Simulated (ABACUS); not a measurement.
# Cr (Im-3m) in ABACUS: equation of state, part 2 of 2

ABACUS 3.10.1. Earlier steps stand in the parts before.

## Step 3: Equation of state, PBEsol, collinear spin, ferromagnetic start, 12.56 Å³/atom (volume scaled by 0.96)

The input, INPUT:

```
INPUT_PARAMETERS
suffix              Cr
calculation         scf
basis_type          pw
pseudo_dir          ./
symmetry            1
dft_functional      pbesol
ecutwfc             95
pseudo_rcut         7
nspin               2
nbands              13
ks_solver           dav
smearing_method     fd
smearing_sigma      0.00367493
scf_thr             1e-08
scf_nmax            100
mixing_type         broyden
mixing_beta         0.4
cal_force           1
cal_stress          1
kpar                4
```

The input, STRU:

```
ATOMIC_SPECIES
Cr 51.9961 Cr.upf

LATTICE_CONSTANT
1.8897261246

LATTICE_VECTORS
-1.4643870875 1.4643870875 1.4643870875
1.4643870875 -1.4643870875 1.4643870875
1.4643870875 1.4643870875 -1.4643870875

ATOMIC_POSITIONS
Direct

Cr
0.0
1
0.0000000000 0.0000000000 0.0000000000 1 1 1 mag 3
```

The input, KPT:

```
K_POINTS
0
Gamma
12 12 12 0 0 0
```

Potentials or basis: PseudoDojo NC SR 0.4.1 PBEsol standard, plane waves.

Command:

```bash
$ OMP_NUM_THREADS=1 mpirun -np 4 abacus > log
```

The run converged. Its results:

- Free energy: -2419.0411 eV
- Pressure: -26.3 GPa
- Band gap on the k mesh: none (metal or under the smearing width)
- Net moment: 0.00 μB per cell
- Absolute moment: 0.00 μB per cell

Caveat: the starting moments collapsed, and a magnetic state may lie lower.

## Step 4: Equation of state, PBEsol, collinear spin, ferromagnetic start, 12.82 Å³/atom (volume scaled by 0.98)

INPUT is that of step 3.

The input, STRU:

```
ATOMIC_SPECIES
Cr 51.9961 Cr.upf

LATTICE_CONSTANT
1.8897261246

LATTICE_VECTORS
-1.4744866279 1.4744866279 1.4744866279
1.4744866279 -1.4744866279 1.4744866279
1.4744866279 1.4744866279 -1.4744866279

ATOMIC_POSITIONS
Direct

Cr
0.0
1
0.0000000000 0.0000000000 0.0000000000 1 1 1 mag 3
```

KPT is that of step 3.

Command:

```bash
$ OMP_NUM_THREADS=1 mpirun -np 4 abacus > log
```

Results (log left out):

* Free energy: -2418.9955 eV
* Pressure: -29.5 GPa
* Band gap on the k mesh: none (metal or under the smearing width)
* Net moment: 0.00 μB per cell
* Absolute moment: 0.00 μB per cell

Caveat: the starting moments collapsed, and a magnetic state may lie lower.

## Step 5: Equation of state, PBEsol, collinear spin, ferromagnetic start, 13.08 Å³/atom

INPUT is that of step 4.

The input, STRU:

```
ATOMIC_SPECIES
Cr 51.9961 Cr.upf

LATTICE_CONSTANT
1.8897261246

LATTICE_VECTORS
-1.4844496776 1.4844496776 1.4844496776
1.4844496776 -1.4844496776 1.4844496776
1.4844496776 1.4844496776 -1.4844496776

ATOMIC_POSITIONS
Direct

Cr
0.0
1
0.0000000000 0.0000000000 0.0000000000 1 1 1 mag 3
```

KPT is that of step 4.

Command:

```bash
$ OMP_NUM_THREADS=1 mpirun -np 4 abacus > log
```

Results (log left out):

```yaml
Free_energy: -2418.9450 eV
Pressure: -32.3 GPa
Band_gap_on_the_k_mesh: none (metal or under the smearing width)
Net_moment: 0.00 μB per cell
Absolute_moment: 0.00 μB per cell
```

Caveat: the starting moments collapsed, and a magnetic state may lie lower.

## Step 6: Equation of state, PBEsol, collinear spin, ferromagnetic start, 13.35 Å³/atom (volume scaled by 1.02)

INPUT is that of step 5.

The input, STRU:

```
ATOMIC_SPECIES
Cr 51.9961 Cr.upf

LATTICE_CONSTANT
1.8897261246

LATTICE_VECTORS
-1.4942807567 1.4942807567 1.4942807567
1.4942807567 -1.4942807567 1.4942807567
1.4942807567 1.4942807567 -1.4942807567

ATOMIC_POSITIONS
Direct

Cr
0.0
1
0.0000000000 0.0000000000 0.0000000000 1 1 1 mag 3
```

KPT is that of step 5.

Potentials or basis: PseudoDojo NC SR 0.4.1 PBEsol standard, plane waves.

Command:

```bash
$ OMP_NUM_THREADS=1 mpirun -np 4 abacus > log
```

It converged, with:

| Property | Result |
| --- | --- |
| Free energy | -2418.8902 eV |
| Pressure | -34.8 GPa |
| Band gap on the k mesh | none (metal or under the smearing width) |
| Net moment | 0.00 μB per cell |
| Absolute moment | 0.00 μB per cell |

Caveat: the starting moments collapsed, and a magnetic state may lie lower.

## Step 7: Equation of state, PBEsol, collinear spin, ferromagnetic start, 13.61 Å³/atom (volume scaled by 1.04)

INPUT is that of step 6.

The input, STRU:

```
ATOMIC_SPECIES
Cr 51.9961 Cr.upf

LATTICE_CONSTANT
1.8897261246

LATTICE_VECTORS
-1.5039841504 1.5039841504 1.5039841504
1.5039841504 -1.5039841504 1.5039841504
1.5039841504 1.5039841504 -1.5039841504

ATOMIC_POSITIONS
Direct

Cr
0.0
1
0.0000000000 0.0000000000 0.0000000000 1 1 1 mag 3
```

KPT is that of step 6.

Command:

```bash
$ OMP_NUM_THREADS=1 mpirun -np 4 abacus > log
```

It converged, with:

```
Free energy            : -2418.8316 eV
Pressure               : -37.0 GPa
Band gap on the k mesh : none (metal or under the smearing width)
Net moment             : 0.00 μB per cell
Absolute moment        : 0.00 μB per cell
```

Caveat: the starting moments collapsed, and a magnetic state may lie lower.

## Step 8: Equation of state, PBEsol, collinear spin, ferromagnetic start, 13.87 Å³/atom (volume scaled by 1.06)

INPUT is that of step 7.

The input, STRU:

```
ATOMIC_SPECIES
Cr 51.9961 Cr.upf

LATTICE_CONSTANT
1.8897261246

LATTICE_VECTORS
-1.5135639255 1.5135639255 1.5135639255
1.5135639255 -1.5135639255 1.5135639255
1.5135639255 1.5135639255 -1.5135639255

ATOMIC_POSITIONS
Direct

Cr
0.0
1
0.0000000000 0.0000000000 0.0000000000 1 1 1 mag 3
```

KPT is that of step 7.

Command:

```bash
$ OMP_NUM_THREADS=1 mpirun -np 4 abacus > log
```

It converged, with:

- Free energy: -2418.7697 eV
- Pressure: -38.9 GPa
- Band gap on the k mesh: none (metal or under the smearing width)
- Net moment: 0.00 μB per cell
- Absolute moment: 0.00 μB per cell

Caveat: the starting moments collapsed, and a magnetic state may lie lower.

## Step 9: Equation of state, PBEsol, collinear spin, ferromagnetic start

Potentials or basis: PseudoDojo NC SR 0.4.1 PBEsol standard, plane waves.

This step only gathers the single runs of the series.

Results:

- Equilibrium volume: 11.15 Å³/atom (rough: see the caveat)
- Bulk modulus: 287 GPa (rough)

Energy against volume, from the lowest point:
```tsv
volume (Å³/atom)	energy (meV/atom)
12.299	0.00
12.561	40.02
12.823	85.62
13.084	136.13
13.346	190.94
13.608	249.54
13.870	311.44
```

Caveat: the minimum lies near or beyond the end of the volumes run.
